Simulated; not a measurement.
Fixed-spin-moment curve of HfCo

Method: DFT PBE, scalar-relativistic, plane waves, PAW.

```yaml
crystal:
  lattice:
    - [3.16400, 0.00000, 0.00000]
    - [0.00000, 3.16400, 0.00000]
    - [0.00000, 0.00000, 3.16400]
  atoms:
    - { symbol: Hf, position: [0.50000, 0.50000, 0.50000] }
    - { symbol: Co, position: [0.00000, 0.00000, 0.00000] }
```

The plane-wave cutoff is 420 eV. The Γ-centred k-mesh is 14×14×14 and the occupation rule is Gaussian smearing, 0.1 eV.

The total moment of the cell is held at each value, at fixed atoms.

Site moments are spin moments in atom-centred spheres that scale with the neighbour distance.

| held moment (μB/cell) | E above lowest (meV/atom) | P (GPa) | site moments (μB) |
| --- | --- | --- | --- |
| 0.00 | 20.6 | -1.7 | none over 0.05 |
| 0.50 | 12.0 | -0.9 | Hf -0.06, Co +0.64 |
| 1.00 | 0.0 | 0.9 | Co +1.10 |
| 1.50 | 96.7 | 2.0 | Hf +0.09, Co +1.31 |
| 2.00 | 262.5 | 4.2 | Hf +0.20, Co +1.58 |
| 2.50 | 454.0 | 7.0 | Hf +0.31, Co +1.82 |
| 3.00 | 670.1 | 10.3 | Hf +0.43, Co +2.04 |
| 3.50 | 968.9 | 13.6 | Hf +0.59, Co +2.21 |
| 4.00 | 1308.0 | 17.3 | Hf +0.74, Co +2.39 |

Cost: 9 runs of about 2.4 core-minutes in all, on Arm Neoverse V1 (shared hosts).